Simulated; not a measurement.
Sr2HfO4 (I4/mmm)

Method: DFT PBE, scalar-relativistic, plane waves, PAW.

Settings: cutoff 420 eV, Γ-centred mesh 8×8×8 on the computed 7-atom cell, Gaussian smearing of 0.02 eV; no spin polarisation.

The structure is relaxed at this level of theory with its symmetry kept, and needn't be the ground state of this composition.

```
CELL_PARAMETERS angstrom
-2.06328 2.06328 6.40394
2.06328 -2.06328 6.40394
2.06328 2.06328 -6.40394
ATOMIC_POSITIONS crystal
Sr 0.64773 0.64773 0.00000
Sr 0.35227 0.35227 0.00000
Hf 0.00000 0.00000 0.00000
O 0.50000 0.00000 0.50000
O 0.00000 0.50000 0.50000
O 0.83529 0.83529 0.00000
O 0.16471 0.16471 0.00000
```

| Item | Value |
| --- | --- |
| Space group | I4/mmm (No. 139) |
| Volume per atom | 15.58 Å³ |
| Formation energy from the elements' standard states (uncorrected) | -3.133 eV/atom |
| Kohn–Sham band gap | 3.69 eV |
| Orbital (Löwdin) character of the top 1 eV of the valence band | O 2p 94 % |
| Bader charge by site (e) | Sr (2 in the cell) 1.56, Hf (1 in the cell) 2.56, O (2 in the cell) -1.40, O (2 in the cell) -1.44 |

Spin-orbit coupling is left out, which matters for the bands of heavy elements.

It was relaxed from a Materials Project cell. Kohn–Sham gaps at this level usually fall short of measured ones.

Wall time of the runs with 7 atoms in the input, where recorded: PBE cell relaxation, 95 s; PBE single point, 2.6 min. They ran on one thread of Arm Neoverse V1. The times give a sense of scale, and aren't a controlled comparison. The hosts were shared, and the program was a development build.
